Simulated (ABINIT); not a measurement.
Crystal: LaTe.

```xyz
2
Lattice="0.0000 3.2180 3.2180 3.2180 0.0000 3.2180 3.2180 3.2180 0.0000" Properties=species:S:1:pos:R:3 pbc="T T T"
La    0.0000    0.0000    0.0000
Te    3.2180    3.2180    3.2180
```

Program: ABINIT 10.8.3 (patched build). Alike in all runs: potentials or basis JTH PAW PBE v2.0; no spin polarisation; cell as given; cutoff (eV) 544; smearing fermi-dirac 0.05 eV. Hardware: 1 thread of Arm Neoverse V2, on a shared host.

Question: Order these runs on this cell by their wall time, lowest first.
A. task band structure; level PBE; k mesh 7 × 7 × 7; mesh quality not flagged
B. task single point; level PBEsol; k mesh 6 × 6 × 6; mesh quality not flagged
C. task single point; level PBE; k mesh 3 × 3 × 3; mesh quality coarse

Answer: C (6.5 s), B (18 s), A (100 s).

Caveats: some runs use coarse meshes.
